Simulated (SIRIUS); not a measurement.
Input of a SIRIUS 7.10.0 run:

sirius.json

```json
{
  "control": {
    "processing_unit": "cpu",
    "verbosity": 2,
    "num_bands_to_print": 27,
    "print_forces": true,
    "print_stress": true
  },
  "parameters": {
    "electronic_structure_method": "pseudopotential",
    "xc_functionals": ["XC_GGA_X_PBE_SOL", "XC_GGA_C_PBE_SOL"],
    "gk_cutoff": 9.0,
    "pw_cutoff": 18.0,
    "ngridk": [8, 8, 4],
    "shiftk": [0, 0, 0],
    "smearing": "fermi_dirac",
    "smearing_width": 0.0018374661,
    "num_bands": 27,
    "num_mag_dims": 0,
    "num_dft_iter": 100,
    "energy_tol": 1e-08,
    "density_tol": 1e-06
  },
  "iterative_solver": {
    "type": "davidson",
    "min_tolerance": 1e-09,
    "tolerance_scale": [0.1, 0.25]
  },
  "mixer": {
    "type": "anderson",
    "beta": 0.7,
    "max_history": 8
  },
  "settings": {
    "tol_ne": 1e-10,
    "pseudo_grid_cutoff": 6.5
  },
  "unit_cell": {
    "lattice_vectors": [
      [7.259796539697, 0.0, 0.0],
      [-3.629898269848, 6.287168229756, 0.0],
      [0.0, 0.0, 11.967508425379]
    ],
    "atom_coordinate_units": "lattice",
    "atom_types": ["Ga", "P"],
    "atom_files": {
      "P": "P.json",
      "Ga": "Ga.json"
    },
    "atoms": {
      "Ga": [
        [0.3333333333, 0.6666666667, 5.449e-05],
        [0.6666666667, 0.3333333333, 0.50005449]
      ],
      "P": [
        [0.3333333333, 0.6666666667, 0.37394551],
        [0.6666666667, 0.3333333333, 0.87394551]
      ]
    }
  }
}
```

Potentials or basis: PseudoDojo 0.4.1 PBEsol standard (scalar relativistic).

Command:

```bash
$ upf_to_json P.upf
$ upf_to_json Ga.upf
$ OMP_NUM_THREADS=1 sirius.scf --input=sirius.json --output=out.json --task=0
```

Q: Estimate the band gap on the k mesh.

A: 1.27 eV.

Q: What does it give for the pressure?

A: -0.5 GPa.

Forces in eV/Å, atoms in the order of the input:
```
Ga   0.000  0.000 -0.002
Ga   0.000  0.000 -0.002
P    0.000  0.000  0.002
P    0.000  0.000  0.002
```

A k mesh can miss the band edges. Expect the measured gap to be larger: semilocal functionals such as PBEsol lack the derivative discontinuity.

The PBEsol single point behind this (4 atoms in its input) took 2.5 min (wall time) on one thread of Arm Neoverse V2. The host was shared, so the time is rough.
